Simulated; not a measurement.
# Ti2Cd: frozen-core PAW against all-electron methods

```
Ti Cd
1.0
    -1.42388    1.42388    6.73752
     1.42388   -1.42388    6.73752
     1.42388    1.42388   -6.73752
Ti Cd
2 1
Direct
  0.67739 0.67739 0.00000
  0.32261 0.32261 0.00000
  0.00000 0.00000 0.00000
```

Atoms are numbered in the order listed.

Structure from Materials Project entry mp-30501 (possibly hypothetical), not relaxed further.

Levels of theory: DFT, PBE, PAW with the program's default frozen-core files, scalar-relativistic; DFT, PBE, all-electron PAW with datasets made for the crystal, scalar-relativistic; DFT, PBE, all-electron LAPW, scalar-relativistic.

For PAW: a Γ-centred 16×16×16 k mesh, Fermi–Dirac smearing of 0.05 eV, cutoff 420 eV, no spin polarisation. The crystal-made all-electron datasets (AE datasets) take a cutoff of 260 eV at this cell. LAPW targets a basis error of 1 meV/atom. The runs share mesh, smearing and spin set-up. Plane-wave (PAW) pressures include the program's estimate of the Pulay term.

Stress and pressure are positive in compression.

Spin–orbit coupling is left out, which moves gradients at and beside heavy atoms by some per cent and at worst by a factor of two.

In a metal, gradients converge slowly with the k mesh: the values move by tens of per cent from one mesh to another, at times in sign, so only the comparison on one mesh counts.

Levels count from the Fermi level.

```json
{"quantity": "pressure (GPa)", "PAW": "1.47", "AE datasets": "1.46", "LAPW": "1.46"}
{"quantity": "stress xx (GPa)", "PAW": "1.55", "AE datasets": "1.53", "LAPW": "1.53"}
{"quantity": "stress zz (GPa)", "PAW": "1.33", "AE datasets": "1.32", "LAPW": "1.32"}
{"quantity": "force on Ti1, z (eV/Å)", "PAW": "-0.033", "AE datasets": "-0.036", "LAPW": "-0.035"}
{"quantity": "highest filled level at Γ (eV)", "PAW": "-0.805", "AE datasets": "-0.806", "LAPW": "-0.806"}
{"quantity": "lowest empty level at Γ (eV)", "PAW": "0.016", "AE datasets": "0.017", "LAPW": "0.017"}
{"quantity": "highest filled level at S0 (eV)", "PAW": "-0.947", "AE datasets": "-0.948", "LAPW": "-0.948"}
{"quantity": "lowest empty level at S0 (eV)", "PAW": "0.249", "AE datasets": "0.249", "LAPW": "0.249"}
{"quantity": "highest filled level at S (eV)", "PAW": "-0.947", "AE datasets": "-0.948", "LAPW": "-0.948"}
{"quantity": "lowest empty level at S (eV)", "PAW": "0.249", "AE datasets": "0.249", "LAPW": "0.249"}
{"quantity": "field gradient Vzz at Ti1 (10²¹ V/m²)", "PAW": "-0.56", "AE datasets": "-0.56", "LAPW": "–"}
{"quantity": "field gradient Vzz at Cd3 (10²¹ V/m²)", "PAW": "-10.36", "AE datasets": "-10.59", "LAPW": "–"}
```

PAW's pressure differs from the LAPW value by about 0.01 GPa or less.

Cost: 3 timed runs behind this (inputs of 3 atoms) needed 39 s to 2.1 min of wall time each, on one thread (processor not recorded). The program was a development build.
